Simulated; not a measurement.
# Cs2InAgCl6: the gap against volume

Cs2InAgCl6, Fm-3m, a = 10.664 Å. The structure is a COD entry; whether it is the stable form wasn't checked. The program: PBE, PAW, 420 eV, Γ-centred 6×6×6 mesh on 10 atoms, Gaussian smearing 0.02 eV; no spin polarisation. Shape and atoms are relaxed at each volume; x = ln(V/V0) with V0 = 30.314 Å³/atom. The gap is read at the mesh points alone.

| x | gap y (eV) |
| --- | --- |
| -0.1278 | 0.880 |
| -0.0943 | 0.906 |
| -0.0619 | 0.939 |
| -0.0305 | 0.981 |
| 0.0000 | 1.031 |
| 0.0296 | 1.089 |
| 0.0583 | 1.144 |
| 0.0953 | ? |

Task: Fit a straight line to the other rows, give the volume deformation potential of the gap and its pressure coefficient, and predict the missing gap. B0 = 24.4 GPa.

Result: Means x = -0.03237, y = 0.99571; Σ(Δx)² = 0.02693, ΣΔxΔy = 0.03861; the slope is their ratio. y = 1.042 + 1.434 x. The slope is the deformation potential a = dE_g/d ln V = 1.43 eV, and dE_g/dP = −a/B0 = -58.8 meV/GPa. These are means over the range: the known rows next to V0 give a = 1.8 eV and -74 meV/GPa, nearer the values at zero pressure. With a term in x² added, the coefficient of x becomes 1.728, 21 % more, which shows how far this figure hangs on the form. At x = 0.0953 the fit asked for gives 1.179 eV. The run gave 1.237 eV, so the fit is 0.058 eV too low, 16 % of the span of the series, against an rms of 0.014 eV on the fitted rows. The row lies outside the fitted range. With a term in x² added, a fit to the same known rows predicts 1.234 eV, so most of the miss is curvature that the known rows already hold.

Spin-orbit coupling is left out, which matters for the bands of heavy elements. Semilocal functionals give gaps under the measured ones; changes of the gap mostly carry over better.

Wall-clock times with 10 atoms in the input, where recorded: PBE relaxation (7 runs), 42 to 57 s each on 2 threads (processor not recorded); PBE cell relaxation, 58 s on 2 threads of Arm Neoverse V1. Launch command: `dft run input.yaml --threads 2 --pin off --max-ram 5120MiB --backend cpu --events-out ev --progress --plain --runs-dir out`. Each time covers all that its run computed. Some hosts were shared, and the program was a development build.
